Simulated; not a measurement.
CaZn: what symmetry allows forces and stress to be

```
Ca Zn
1.0
     4.17148    0.00000   -0.22960
    -2.08574    3.63836    0.11480
    -0.25377    0.00000    4.23726
Ca Zn
1 1
Direct
  0.03684 0.07368 0.00000
  0.62983 0.25966 0.50000
```

Method: DFT PBEsol, scalar-relativistic, plane waves, PAW.

Settings: cutoff 420 eV, Γ-centred mesh 10×10×10 on the computed 2-atom cell, Gaussian smearing of 0.10 eV; no spin polarisation.

This distorted cell has space group C2, with 2 operations.

Question: Without a calculation: in which directions can each atom feel a force?

Answer: A force must be left unchanged by every operation that keeps its atom in place, so it lies in the space that those operations leave fixed. Atoms that the group maps onto each other feel forces of one size.
| atom | site symmetry | operations at the site | equivalent to atom | allowed force (Cartesian) |
| --- | --- | --- | --- | --- |
| Ca1 | 2 | 2 | 1 | along (0.00, 1.00, 0.00) |
| Zn2 | 2 | 2 | 2 | along (0.00, 1.00, 0.00) |

That leaves 2 independent force components of 6, tied by 1 condition that the forces sum to zero, so 1 remains. A relaxation in this cell that keeps the symmetry moves the atoms in these directions alone.

Question: And the stress tensor?

Answer: It must be invariant under the point group, which leaves 4 independent components: yz, xy vanish.

Question: Do the computed values obey this?

Answer: Yes. Forces (eV/Å):
```
Ca1  0.000 -0.472  0.000
Zn2  0.000  0.472  0.000
```

Stress (GPa, compression positive, xx yy zz yz xz xy): -0.09 -4.99 -1.23 0.00 3.32 0.00. The program imposes the same operations on density, forces and stress, so this confirms the analysis and is no independent test of the calculation.

Timing: the PBEsol single point behind this (2 atoms in its input) took 84 s on one thread (processor not recorded). Launch command: `dft run input.yaml --threads 1 --pin off --max-ram 1331MiB --backend cpu --events-out ev --progress --plain --runs-dir out`. The program was a development build.
